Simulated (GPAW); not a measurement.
Write an ASE script for GPAW 26.7.0 that does the following.

```yaml
Task: single point
Functional: PBE
Potentials_or_basis: GPAW PAW data sets (gpaw-data 1.2.1)
Cutoff: 600 eV
Basis: pw
k_mesh: 13 × 13 × 7
Occupations: fermi-dirac, width 0.05 eV
Spin: no spin polarisation
Maxiter: 60
```

The system is HfS2.

```
Hf S
1.0
     3.63966    0.00000    0.00000
    -1.81983    3.15204    0.00000
     0.00000    0.00000    6.05556
Hf S
1 2
Direct
  0.00000 0.00000 0.00000
  0.33333 0.66667 0.23605
  0.66667 0.33333 0.76395
```

The cell is a database's computed one.

These files were run (other wordings do the same):

run.py

```python
from ase.dft.bandgap import bandgap
from ase.io import write
from ase.spacegroup import crystal
from ase.units import GPa
from gpaw import GPAW, PW

# Hf 1a
# S 2d
atoms = crystal(['Hf', 'S'],
                basis=[[0.0, 0.0, 0.0],
                       [0.3333333333, 0.6666666667, 0.23604795]],
                spacegroup=164, setting=1,  # P-3m1
                cellpar=[3.63966418, 3.63966418, 6.05556247, 90.0, 90.0, 120.0],
                primitive_cell=True)

calc = GPAW(mode=PW(600),
            xc='PBE',
            kpts={'size': (13, 13, 7), 'gamma': True},
            occupations={'name': 'fermi-dirac', 'width': 0.05},
            nbands=24,
            convergence={'density': 1e-05, 'energy': 1e-05},
            maxiter=60,
            txt='gpaw.txt')
atoms.calc = calc
energy = atoms.get_potential_energy()
forces = atoms.get_forces()
stress = atoms.get_stress()
calc.write('gs.gpw')
write('result.traj', atoms)
print(f'Energy: {energy:.6f} eV')
print('Forces (eV/A):')
print(forces.round(4))
print('Stress (GPa):', (stress / GPa).round(3))
print('Fermi level:', round(calc.get_fermi_level(), 4), 'eV')
print(f'Gap: {bandgap(calc)[0]:.4f} eV, direct: {bandgap(calc, direct=True)[0]:.4f} eV')
```

Potentials or basis: GPAW PAW data sets (gpaw-data 1.2.1), pw.

Command:

```sh
$ OMP_NUM_THREADS=1 python run.py
```

Results of the run:

```json
{"Pressure": "2.0 GPa", "Largest force": "0.246 eV/Å", "Band gap on the k mesh": "1.21 eV, indirect (least direct gap 1.93 eV)"}
```

Caveat: spin-orbit coupling is left out, which moves the levels of the heavy elements; an odd mesh through Γ misses points on the zone boundary, where band edges often lie; this functional lacks dispersion, which binds the layers, so the pressure and a relaxed spacing across them are unreliable.

It took 110 s on 1 thread of Intel(R) Xeon(R) Platinum 8375C CPU @ 2.90GHz (Ice Lake) (shared host), peak memory 0.33 GiB.
